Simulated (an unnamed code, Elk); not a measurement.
## Where the states of FeCo lie

```yaml
crystal:
  lattice:
    - [2.85700, 0.00000, 0.00000]
    - [0.00000, 2.85700, 0.00000]
    - [0.00000, 0.00000, 2.85700]
  atoms:
    - { symbol: Fe, position: [0.50000, 0.50000, 0.50000] }
    - { symbol: Co, position: [0.00000, 0.00000, 0.00000] }
```

The geometry is COD entry 9004229, unchecked; take it as a test cell.

Runs of this kind can end on a higher state of the open shell or of the magnetic order, so this needn't be the ground state of the method.

All numbers below come from DFT, PBE, all-electron APW+lo, Dirac cores, scalar-relativistic bands in Elk 11.2.3 with local patches.

Settings: a Γ-centred 10×10×10 k mesh, Fermi–Dirac smearing of 0.0272 eV, R·Kmax = 8 on the mean sphere radius, lmax = 10, spin-polarised from start moments Fe1 up, Co2 up, ending with a cell moment of 4.55 μB; the unnamed code's LAPW agrees with Elk's plain run of this crystal in finding no gap and within 0.2 μB a magnetic atom in the moment (where the two part, Elk's levels and gaps are left out).

States per eV and cell, averaged over 0.6 eV, from -9.0 to 5.9 eV, with energies (bin centres) from the Fermi level; empty bins are left out. The partial columns, the largest 4 alone, are parts inside the muffin-tin spheres by angular momentum, or the part between the spheres (interstitial), summed over atoms of an element and both spins.

| E (eV) | spin-up | spin-down | Co d | Fe d | interstitial | Co p |
| --- | --- | --- | --- | --- | --- | --- |
| -8.8 | 0.03 | 0.01 | 0.00 | 0.00 | 0.02 | 0.00 |
| -8.2 | 0.07 | 0.05 | 0.00 | 0.00 | 0.07 | 0.00 |
| -7.6 | 0.10 | 0.08 | 0.00 | 0.00 | 0.10 | 0.00 |
| -7.1 | 0.13 | 0.11 | 0.00 | 0.00 | 0.13 | 0.01 |
| -6.5 | 0.18 | 0.14 | 0.01 | 0.01 | 0.16 | 0.01 |
| -5.9 | 0.34 | 0.17 | 0.05 | 0.06 | 0.23 | 0.02 |
| -5.3 | 1.01 | 0.22 | 0.27 | 0.32 | 0.41 | 0.03 |
| -4.8 | 1.64 | 0.31 | 0.58 | 0.62 | 0.52 | 0.04 |
| -4.2 | 1.87 | 0.57 | 0.81 | 0.93 | 0.50 | 0.05 |
| -3.6 | 2.65 | 0.88 | 1.35 | 1.31 | 0.64 | 0.07 |
| -3.0 | 1.90 | 1.06 | 1.16 | 1.08 | 0.54 | 0.06 |
| -2.4 | 2.01 | 1.70 | 1.84 | 1.29 | 0.46 | 0.04 |
| -1.9 | 3.93 | 2.73 | 3.32 | 2.49 | 0.65 | 0.09 |
| -1.3 | 1.83 | 1.92 | 1.89 | 1.29 | 0.40 | 0.07 |
| -0.7 | 0.68 | 0.46 | 0.59 | 0.35 | 0.12 | 0.03 |
| -0.1 | 0.32 | 0.84 | 0.35 | 0.60 | 0.14 | 0.03 |
| 0.5 | 0.31 | 3.16 | 1.48 | 1.63 | 0.26 | 0.04 |
| 1.0 | 0.29 | 2.81 | 1.18 | 1.60 | 0.21 | 0.04 |
| 1.6 | 0.27 | 1.28 | 0.42 | 0.89 | 0.14 | 0.04 |
| 2.2 | 0.25 | 0.41 | 0.14 | 0.28 | 0.13 | 0.04 |
| 2.8 | 0.23 | 0.41 | 0.12 | 0.25 | 0.15 | 0.05 |
| 3.3 | 0.20 | 0.33 | 0.10 | 0.17 | 0.14 | 0.05 |
| 3.9 | 0.17 | 0.29 | 0.08 | 0.13 | 0.14 | 0.05 |
| 4.5 | 0.13 | 0.24 | 0.07 | 0.09 | 0.12 | 0.04 |
| 5.1 | 0.09 | 0.20 | 0.05 | 0.06 | 0.10 | 0.03 |
| 5.7 | 0.07 | 0.15 | 0.03 | 0.04 | 0.08 | 0.03 |

Problem. Which of the resolved shells contributes most within 0.3 eV of the Fermi level?

Solution. Fe d, with 53 % of all states there; Co d follows with 33 %.

Problem. Where is the centre of the filled Co d states between -15 eV and the top of the filled states?

Solution. -2.48 eV from the Fermi level.

Wall times with 2 atoms in the input: unnamed code, 48 s on one thread of Arm Neoverse V1. The hosts were shared with other jobs. The unnamed code was a development build.
